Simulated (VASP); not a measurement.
Runs of VASP 6.6.1 on ZrRh. All rows change the cell; the cell of one of them follows. Symmetry: P4/mmm, No. 123, tetragonal system. The conventional cell has a = 3.295 Å, b = 3.295 Å, c = 3.163 Å, α = 90.00°, β = 90.00°, γ = 90.00°. Zr (site symmetry 4/mmm) is surrounded by 8 Rh at 2.82 Å and 2 Zr at 3.16 Å. Around Rh (site symmetry 4/mmm) lie 8 Zr at 2.82 Å and 2 Rh at 3.16 Å. 

| cell | further INCAR settings | gap on the mesh (eV) | pressure (GPa) |
| --- | --- | --- | --- |
| strain -0.0400 x Voigt [0, 0, 1, 0, 0, 0], atoms carried along | ALGO = Fast; EDIFF = 1e-07; NBANDS = 20 | none | (a) |
| strain +0.0300 x Voigt [0, 0, 1, 0, 0, 0], atoms carried along | ALGO = Fast; EDIFF = 1e-06; NBANDS = 20 | none | -10.5 |
| strain -0.0200 x Voigt [0, 0, 1, 0, 0, 0], atoms carried along | ALGO = Fast; EDIFF = 1e-06; NBANDS = 20 | none | -3.0 |
| strain +0.0100 x Voigt [0, 0, 1, 0, 0, 0], atoms carried along | ALGO = Fast; EDIFF = 1e-06; NBANDS = 20 | none | -7.7 |

Alike in all rows: task single point; level PBEsol; potentials or basis VASP PAW PBE potentials, release 64 (Zr_sv, Rh_pv); no spin polarisation; k mesh 14 × 14 × 14; cutoff (eV) 520; smearing gaussian 0.15 eV.

**Question.** Fill in the values left out.

**Answer.** (a) 0.7.

Caveats: the PAW data sets were made with another functional, which shifts forces and pressure a little.

A k mesh can miss the band edges, and the runs leave out spin-orbit coupling on Rh, Zr.

A gap of «none» marks a metal or a gap under the smearing width.

Timing: 4 timed runs behind this (PBEsol single point; inputs of 2 atoms) took 2 to 2.8 min of wall time each, on one MPI rank of Intel Xeon 6975P-C (Granite Rapids). Launch command: `mpirun -np 1 vasp_std > vasp.out`. The hosts were shared with other jobs, which can slow a run.
